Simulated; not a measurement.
# HgTe (Fm-3m): reference runs

Reference runs on HgTe: the cell as given and a disturbed copy.

Program: an electronic-structure code. These are calculated values, not measurements. Logs are shortened: lines on timing, memory, paths and dates and some standing lists are left out, and cuts for length are marked.

## 1. The structure

It takes space group Fm-3m (No. 225, cubic). Conventional cell: a = 6.360 Å, b = 6.360 Å, c = 6.360 Å, α = 90.00°, β = 90.00°, γ = 90.00°. Hg (site symmetry m-3m) has 6 Te at 3.18 Å as nearest neighbours. Te (site symmetry m-3m) is surrounded by 6 Hg at 3.18 Å.

Measurements of this composition are mostly on another form, of space group No. 216.

## 2. Single point, PBE

Input file input.yaml:

```yaml
crystal:
  lattice:
    - [0.0, 3.18, 3.18]
    - [3.18, 0.0, 3.18]
    - [3.18, 3.18, 0.0]
  atoms:
    - { symbol: Hg, position: [0.0, 0.0, 0.0] }
    - { symbol: Te, position: [0.5, 0.5, 0.5] }
kpoints:
  mp_grid: { grid: [7, 7, 7] }
scf:
  occupations: { method: fermi_dirac, width: 0.05 }
hamiltonian:
  xc: pbe
  pseudopotentials: { kind: all_electron, lapw: { basis_error: 0.001 } }
output:
  forces: true
  stress: true
  eigenvalues: true
  populations: true
```

Potentials or basis: all-electron LAPW, scalar-relativistic.

Launch:

```
dft run input.yaml --threads 1 --pin off --max-ram 3072MiB --backend cpu --events-out ev --progress --plain --runs-dir out
```

The program printed:

```text
Warning: RAYON_NUM_THREADS=1 ignored (pool sized by the plan → 1); use --threads N
Hg: projections on atomic orbitals take those of the free atom 1s2 2s2 2p6 3s2 3p6 3d10 4s2 4p6 4d10 4f14 5s2 5p6 5d10 6s2, of charge +0.00 (hamiltonian.pseudopotentials.projection_atoms)
Te: projections on atomic orbitals take those of the free atom 1s2 2s2 2p6 3s2 3p6 3d10 4s2 4p6 4d10 5s2 5p4, of charge +0.00 (hamiltonian.pseudopotentials.projection_atoms)
LAPW: plane waves up to 7.010 Å⁻¹, error target 1.0e-3 eV per atom; small_component_spin mean_spin; Te in spheres of 1.553 Å, 24 of its electrons in bands, Dirac shells []; Hg in spheres of 1.627 Å, 34 of its electrons in bands, Dirac shells [] (how accurate: hamiltonian.pseudopotentials.lapw.basis_error, Limitations)
Engine: dft, aarch64-unknown-linux-gnu
Pseudopotentials: kind: all_electron
Pseudopotential: Hg, LAPW, valence charge 34, lapw/all_electron/scalar/gaussian/Hg, Koelling and Harmon's equation, gaussian nucleus
Pseudopotential: Te, LAPW, valence charge 24, lapw/all_electron/scalar/gaussian/Te, Koelling and Harmon's equation, gaussian nucleus
Functional definition: PBE
  parameter kappa = 0.804
  parameter beta = 0.06672455060314922
  exchange = pbe_x(kappa = kappa, mu = beta*pi^2/3)
  correlation = pbe_c(beta = beta)
Crystal: 2 atoms, lattice volume = 64.315 Å³
Basis set: ecut = 187.2325616359917 eV, 339 PW (Γ), exchange–correlation at level 2
Bands: 35, of which v1, the nominal top of the filled ones, is band 29 counted from 1 (28 counted from 0)
Symmetry: 48 space group operations
Space group: Fm-3m (ITA 225), of the structure as read, at distance tolerance 4.0e-5 Å
k-points: 20 of 343
Non-local potential: Hg, projectors of the file, none
Non-local potential: Te, projectors of the file, none
Initial density: superposition of atomic densities (chi_scale 0.1, normalization cell, long waves kept (reshape's long-wave potential 0.00 eV rms))
Initial wavefunctions: plane waves of lowest kinetic energy (no species holds an atomic orbital)
Functional: x = pbe(κ = 0.804, μ = 0.2195149727645171), c = pbe(β = 0.06672455060314922)
iter 1 solved again at ethr=5.16e-4 eV; its pass at ethr=1.00e-1 eV (dr2=2.99e-1 eV) is discarded
SCF iter   1: F=—  HF=-718714.372439 eV  |F-HF|=—  |Δ(HF+E_count)|=         —  Δρ=1.43e-2  dr2=2.99e-1  ethr=5.16e-4  ⟨swp⟩=2.7  Hψ=4317  notcnv=0
preconditioner: auto → LDOS  [insulator: Δε(μ)=0.164 eV  Ē_g=11.048 eV  σ=0.050 eV  W_gap=0.68  n_scr=14 (ndim 8)  ℏωp=19.6 eV  f_vac=0.166  D(μ)=1.21/eV (n_scr^D=8)  ε∞_Penn≈4.2  β→1.0]
iter 2 solved again at ethr=1.56e-5 eV; its pass at ethr=5.16e-4 eV (dr2=9.07e-3 eV) is discarded
SCF iter   2: F=—  HF=-718714.206825 eV  |F-HF|=—  |Δ(HF+E_count)|=   1.66e-1  Δρ=2.60e-3  dr2=9.05e-3  ethr=1.56e-5  ⟨swp⟩=2.0  Hψ=3575  notcnv=0
preconditioner: auto → Kerker (q_TF=auto, 2.682 Å⁻¹)  [metal: Δε(μ)=0.106 eV  Ē_g=11.568 eV  σ=0.050 eV  W_gap=0.44  n_scr=14 (ndim 8)  ℏωp=19.6 eV  f_vac=0.145  D(μ)=0.96/eV (n_scr^D=0)  β→0.5]
SCF iter   3: F=—  HF=-718714.201474 eV  |F-HF|=—  |Δ(HF+E_count)|=   5.35e-3  Δρ=3.12e-3  dr2=1.63e-2  ethr=1.56e-5  ⟨swp⟩=3.0  Hψ=2167  notcnv=0
SCF iter   4: F=—  HF=-718714.188137 eV  |F-HF|=—  |Δ(HF+E_count)|=   1.33e-2  Δρ=1.27e-3  dr2=2.77e-3  ethr=1.56e-5  ⟨swp⟩=2.0  Hψ=2033  notcnv=0
SCF iter   5: F=—  HF=-718714.188282 eV  |F-HF|=—  |Δ(HF+E_count)|=   1.45e-4  Δρ=5.43e-4  dr2=4.78e-4  ethr=4.78e-6  ⟨swp⟩=2.0  Hψ=2033  notcnv=0
SCF iter   6: F=—  HF=-718714.188314 eV  |F-HF|=—  |Δ(HF+E_count)|=   3.22e-5  Δρ=1.48e-4  dr2=1.45e-5  ethr=8.25e-7  ⟨swp⟩=2.0  Hψ=2033  notcnv=0
SCF iter   7: F=—  HF=-718714.188325 eV  |F-HF|=—  |Δ(HF+E_count)|=   1.09e-5  Δρ=4.79e-5  dr2=2.97e-6  ethr=2.51e-8  ⟨swp⟩=3.0  Hψ=2080  notcnv=0
SCF iter   8: F=—  HF=-718714.188326 eV  |F-HF|=—  |Δ(HF+E_count)|=   7.47e-7  Δρ=3.07e-5  dr2=1.14e-6  ethr=5.12e-9  ⟨swp⟩=2.5  Hψ=2046  notcnv=0
SCF iter   9: F=—  HF=-718714.188327 eV  |F-HF|=—  |Δ(HF+E_count)|=   7.62e-7  Δρ=1.22e-5  dr2=2.09e-7  ethr=1.96e-9  ⟨swp⟩=3.0  Hψ=2089  notcnv=0
SCF iter  10: F=-718714.188327 eV  HF=-718714.188327 eV  |F-HF|=6.64e-9  |Δ(HF+E_count)|=   2.56e-7  Δρ=4.67e-6  dr2=2.77e-8  ethr=3.60e-10  ⟨swp⟩=3.0  Hψ=2135  notcnv=0
SCF 1 converged in 10 iterations: F = -718714.188327 eV  dr2 = 2.77e-8
SCF converged after 10 iterations
Free energy (F): -718714.188327 eV
Harris-Foulkes:  -718714.188327 eV  (|F-HF|=6.64e-9)
Internal energy: -718714.179915 eV  (E = F + TS)
E sigma→0 (E₀):  -718714.184121 eV
Entropy (-TS):   -0.008411 eV (-4.206 meV/atom)
Fermi energy:    11.248194 eV
--- Per-component energies (eV) ---
  E_band       = -2680.518507
  E_kinetic    = 805979.491825
  E_xc         = -14925.234850
  E_electrostatic = -1509768.436891  (all electrons and nuclei)
  E_smearing   = -0.008411  (= −TS)
  E_closure    = 0.000000  (closes the sum)
  E_atoms      = -718710.908198  (free atoms, spherical and without spin; not in F)
  Σ components = -718714.188327   (vs F -718714.188327, Δ=0.00e0)
  Basis errors (estimates in eV, not in F): energy 3.3e-4 per atom: plane waves 3.3e-4 (1.8e-4 summed), levels above the bands 2.2e-68, relativity 2.4e-8, radial functions 8.8e-6, core shells 7.1e-8; eigenvalues (radial functions only) 6.9e-6; not estimated: angular momenta, meshes, grids; target (lapw.basis_error) 1.0e-3; muffin-tin radii Te 1.553 Å, Hg 1.627 Å
--- Forces (eV/Å), atoms counted from 1 ---
  atom   1  Hg     0.00000000     0.00000000    -0.00000000
  atom   2  Te     0.00000000     0.00000000     0.00000000
  max |Σ_I F_I| component: 2.79e-31 eV/Å
--- Stress (GPa, compression-positive) ---
       -3.720900      -0.000000       0.000000
       -0.000000      -3.720900      -0.000000
        0.000000      -0.000000      -3.720900
  P = ⅓ Tr σ = -3.7209 GPa (-37.209 kbar)
--- Band table (eV; the first three rows and the last of 20) ---
  k-point 0: bands = ["-147.8626", "-103.1071", "-97.8980", "-97.8980", "-97.8980", "-81.0788", "-81.0788", "-81.0788", "-81.0786", "-81.0786", "-81.0786", "-81.0784", "-51.5538", "-51.5538", "-51.5538", "-25.2134", "-25.2134", "-25.2134", "-25.2122", "-25.2122", "-0.0287", "4.9463", "4.9463", "4.9950", "4.9950", "4.9950", "9.8511", "10.6765", "10.6765", "10.6765", "18.6852", "18.6852", "18.6852", "18.8475", "18.8475"]
  k-point 1: bands = ["-147.8626", "-103.1071", "-97.8980", "-97.8980", "-97.8980", "-81.0788", "-81.0788", "-81.0788", "-81.0786", "-81.0786", "-81.0786", "-81.0784", "-51.5538", "-51.5538", "-51.5538", "-25.2134", "-25.2133", "-25.2133", "-25.2122", "-25.2122", "0.1055", "4.9014", "4.9014", "4.9809", "5.0138", "5.0138", "8.5405", "10.7926", "10.7926", "11.9261", "17.0371", "17.6056", "17.6056", "18.8436", "19.3213"]
  k-point 2: bands = ["-147.8626", "-103.1071", "-97.8980", "-97.8980", "-97.8980", "-81.0788", "-81.0788", "-81.0788", "-81.0786", "-81.0786", "-81.0786", "-81.0784", "-51.5539", "-51.5538", "-51.5538", "-25.2133", "-25.2132", "-25.2132", "-25.2120", "-25.2120", "0.4506", "4.7981", "4.7981", "4.9162", "5.0637", "5.0637", "7.1517", "11.0765", "11.0765", "13.1190", "15.5061", "16.2908", "16.2908", "19.2409", "20.2511"]
  k-point 19: bands = ["-147.8626", "-103.1071", "-97.8980", "-97.8980", "-97.8980", "-81.0788", "-81.0788", "-81.0788", "-81.0786", "-81.0786", "-81.0786", "-81.0784", "-51.5539", "-51.5539", "-51.5538", "-25.2132", "-25.2129", "-25.2125", "-25.2123", "-25.2118", "0.8496", "4.8085", "4.9607", "5.0241", "5.1521", "5.3633", "7.2058", "8.4405", "9.2757", "12.4494", "15.9704", "17.6573", "18.2340", "20.2568", "21.2742"]
--- Löwdin populations: 2 sites ---
  site symbol       q [e]
     0     Hg     79.2052
     1     Te     52.6105
  spilling = 0.001396 (of n_electrons = 132.000000)
```

It took 10 s on 1 thread of Arm Neoverse V1, shared host; peak memory 0.3 GiB.

Results:

```
Free energy            : -718714.1883 eV
Pressure               : -3.7 GPa
Band gap on the k mesh : none (metal or under the smearing width)
Loewdin charges        : Hg +0.79; Te -0.61 e
```

Caveat: the atomic charges don't sum to the cell's charge. Spin-orbit coupling is left out, which matters for the levels of Hg, Te.

## 3. Single point, PBE (atoms moved at random, drawn with an rms of 0.05 Å)

Changes to input.yaml since step 2:

```diff
@@ -6,4 +6,4 @@
   atoms:
-    - { symbol: Hg, position: [0.0, 0.0, 0.0] }
-    - { symbol: Te, position: [0.5, 0.5, 0.5] }
+    - { symbol: Hg, position: [-0.016479, 0.015817, 0.013217] }
+    - { symbol: Te, position: [0.503239, 0.509031, 0.488978] }
 kpoints:
```

Potentials or basis: all-electron LAPW, scalar-relativistic.

Launch:

```
dft run input.yaml --threads 1 --pin off --max-ram 3072MiB --backend cpu --events-out ev --progress --plain --runs-dir out
```

It took 2 min on 1 thread of Arm Neoverse V1, shared host; peak memory 0.62 GiB.

It converged, with:

```yaml
Free_energy: -718714.1846 eV
Pressure: -3.6 GPa
Largest_force: 0.072 eV/Å
Band_gap_on_the_k_mesh: none (metal or under the smearing width)
Loewdin_charges: Hg +0.80; Te -0.61 e
```

Forces on the atoms (eV/Å):
```
Hg  -0.067 -0.008  0.025
Te   0.067  0.008 -0.025
```

Stress tensor (GPa, compression positive):
```
-3.43  0.00  0.01
 0.00 -3.70  0.00
 0.01  0.00 -3.66
```

Levels at points of the mesh, in eV from the Fermi level:
| k point | band 26 | band 27 | band 28 | band 29 | band 30 | band 31 | band 32 | band 33 |
| --- | --- | --- | --- | --- | --- | --- | --- | --- |
| (0.00, 0.00, 0.00) | -6.25 | -1.40 | -0.56 | -0.55 | -0.54 | 7.22 | 7.25 | 7.44 |

Caveat: the atomic charges don't sum to the cell's charge.
